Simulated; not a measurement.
Crystal: NiO2.

```
Ni O
1.0
     1.40213    0.80952    6.97429
    -1.40213    0.80952    6.97429
     0.00000   -1.61904    6.97429
Ni O
1 2
Cartesian
  0.0000 0.0000 0.0000
  0.0000 0.0000 7.9254
  0.0000 0.0000 12.9975
```

The cell comes from a database or a generator and needn't be the stable form of this composition.

Base run:

* Program: an electronic-structure code
* Functional: r2SCAN
* Potentials or basis: all-electron LAPW, scalar-relativistic
* Cutoff: 439 eV (chosen from the basis error)
* Basis error allowed: 0.002 eV/atom
* k mesh: 11 × 11 × 11
* Occupations: fermi-dirac, width 0.05 eV
* Spin: collinear spin, ferromagnetic start
* Starting moments: [1.0, 0.0, 0.0] μB

Its results: band gap on the k mesh 1.78 eV, indirect (least direct gap 2.02 eV); pressure -4.2 GPa; net moment 0.00 μB per cell; largest force 0.453 eV/Å.

After a change of settings the same cell gave: band gap on the k mesh 1.26 eV, indirect (least direct gap 1.52 eV); pressure -3.8 GPa; net moment 0.00 μB per cell; largest force 0.504 eV/Å. Which change was it?
A. functional from r2SCAN to PBE
B. functional from r2SCAN to LDA
C. functional from r2SCAN to PBEsol

C.

r2SCAN gives the wider gap, since meta-GGAs in the generalised Kohn-Sham scheme recover part of the derivative discontinuity.

Caveats: the starting moments weren't kept.

Wall times with 3 atoms in the input: LDA band structure, 2.5 min; PBEsol band structure, 2.6 min; PBE band structure, 2.6 min; r2SCAN band structure, 4.3 min. They ran on 4 threads of Intel Xeon at 2.5 GHz (Skylake/Cascade Lake). This isn't a like-for-like benchmark. The hosts were shared with other jobs. The program was a development build.
